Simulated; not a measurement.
Here is a calculation.

File input.yaml:

```yaml
crystal:
  lattice:
    - [0.0, 3.205, 3.205]
    - [3.205, 0.0, 3.205]
    - [3.205, 3.205, 0.0]
  atoms:
    - { symbol: Te, position: [0.761331, 0.744119, 0.749189] }
    - { symbol: Cd, position: [0.013606, 0.000406, -0.003154] }
hamiltonian:
  xc: pbe
  pseudopotentials: { kind: paw_fr }
  dispersion: d3bj
magnetization:
  noncollinear: true
  spin_orbit: true
kpoints:
  mp_grid: { grid: [7, 7, 7] }
scf:
  occupations: { method: fixed }
output:
  forces: true
  stress: true
  eigenvalues: true
  write_density: true
  write_potential: true
  elf: true
  volumetric_format: npy
```

Potentials or basis: built-in PAW.

Run with:

```bash
$ dft run input.yaml --threads 1 --pin off --max-ram 2560MiB --backend cpu --events-out ev --progress --plain --runs-dir out
```

Predict the pressure.

2.3 GPa.

Estimate the largest force.

0.157 eV/Å.

What does it give for the band gap on the k mesh?

0.59 eV, direct.

Stress tensor (GPa, compression positive):
```
 2.25 -0.52  0.02
-0.52  2.26 -0.24
 0.02 -0.24  2.24
```

Caveat: odd divisions of the mesh miss points on the zone boundary, where band edges often lie, so the gap on the mesh can be too wide.

The run behind this (2 atoms in its input) took 2.4 min on one thread of Arm Neoverse V2. The host was shared with other jobs. The program was a development build.
